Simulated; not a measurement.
Ti:

```xyz
3
Lattice="4.5674 0.0000 0.0000 -2.2837 3.9555 0.0000 0.0000 0.0000 2.8262" Properties=species:S:1:pos:R:3 pbc="T T T"
Ti    2.2837    1.3185    1.4131
Ti    0.0000    2.6370    1.4131
Ti    0.0000    0.0000    0.0000
```

This isn't the form of Ti at room conditions, which is hcp.

Base run:

* Program: an electronic-structure code
* Functional: PBEsol
* Potentials or basis: all-electron LAPW, scalar-relativistic
* Cutoff: 242 eV (chosen from the basis error)
* Basis error allowed: 0.002 eV/atom
* k mesh: 7 × 7 × 9
* Occupations: fermi-dirac, width 0.05 eV
* Spin: no spin polarisation

Its results: pressure -3.7 GPa.

Problem. The run is repeated on the same cell with these changes: functional from PBEsol to r2SCAN. What comes out?

Solution. Pressure -0.1 GPa.

Of two timed runs behind this (inputs of 3 atoms), the shorter took 10 s of wall time and the longer 12 s, on 2 threads of Arm Neoverse V2. The hosts were shared, and the program was a development build.
